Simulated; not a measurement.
## YNi2B2C: the effect of fixed moment

The system is YNi2B2C.

```xyz
6
Lattice="-1.7744 1.7744 5.1863 1.7744 -1.7744 5.1863 1.7744 1.7744 -5.1863" Properties=species:S:1:pos:R:3 pbc="T T T"
Y     0.0000    0.0000    5.1863
Ni    1.7744    0.0000    2.5931
Ni    0.0000    1.7744    2.5931
C     0.0000    0.0000    0.0000
B     0.0000    0.0000    8.8799
B     0.0000    0.0000    1.4926
```

The cell is a database's computed one.

Alike in all runs:

| Item | Value |
| --- | --- |
| Program | unnamed code |
| Task | single point |
| Functional | PBE |
| Potentials or basis | built-in PAW |
| Cutoff | 420 eV (not typed: the program's choice for these potentials) |
| k mesh | 9 × 9 × 9 |
| Occupations | fermi-dirac, width 0.05 eV |

```csv
fixed moment,spin,starting moments,energy over the lowest run (meV/atom),pressure (GPa)
0,"collinear spin, program default start",-,0.0,0.2
0.5,"collinear spin, ferromagnetic start","[0.0, 0.25, 0.25, 0.0, 0.0, 0.0] μB",3.9,0.3
1,"collinear spin, ferromagnetic start","[0.0, 0.5, 0.5, 0.0, 0.0, 0.0] μB",21.5,0.7
1.5,"collinear spin, ferromagnetic start","[0.0, 0.75, 0.75, 0.0, 0.0, 0.0] μB",?,?
2,"collinear spin, ferromagnetic start","[0.0, 1.0, 1.0, 0.0, 0.0, 0.0] μB",110.5,2.4
2.5,"collinear spin, ferromagnetic start","[0.0, 1.25, 1.25, 0.0, 0.0, 0.0] μB",178.3,3.5
3,"collinear spin, ferromagnetic start","[0.0, 1.5, 1.5, 0.0, 0.0, 0.0] μB",262.0,4.6
4,"collinear spin, ferromagnetic start","[0.0, 2.0, 2.0, 0.0, 0.0, 0.0] μB",493.8,8.0
```

Question: What does the run with fixed moment 1.5 give?

Answer: Energy over the lowest run 58.0 meV/atom; pressure 1.5 GPa.

Worked out: A parabola through the other rows of the energy over the lowest run, of slope 88 meV/atom per unit of fixed moment there, gives 56.0 meV/atom, against the run's 58.0. A parabola through the other rows of the pressure, of slope 1.53 GPa per unit of fixed moment there, gives 1.4 GPa, against the run's 1.5.

Caveats: the total moment is fixed, so each spin has its own Fermi level; the thresholds are loose for stress.

Cost: 8 timed runs behind this (PBE single point; inputs of 6 atoms) took 10 to 23 s of wall time each (median 19 s), on 2 threads of Intel Xeon Platinum 8259CL (Skylake/Cascade Lake). Launch command: `dft run input.yaml --threads 2 --pin off --max-ram 5632MiB --backend cpu --events-out ev --progress --plain --runs-dir out`. The hosts were shared with other jobs. The program was a development build.
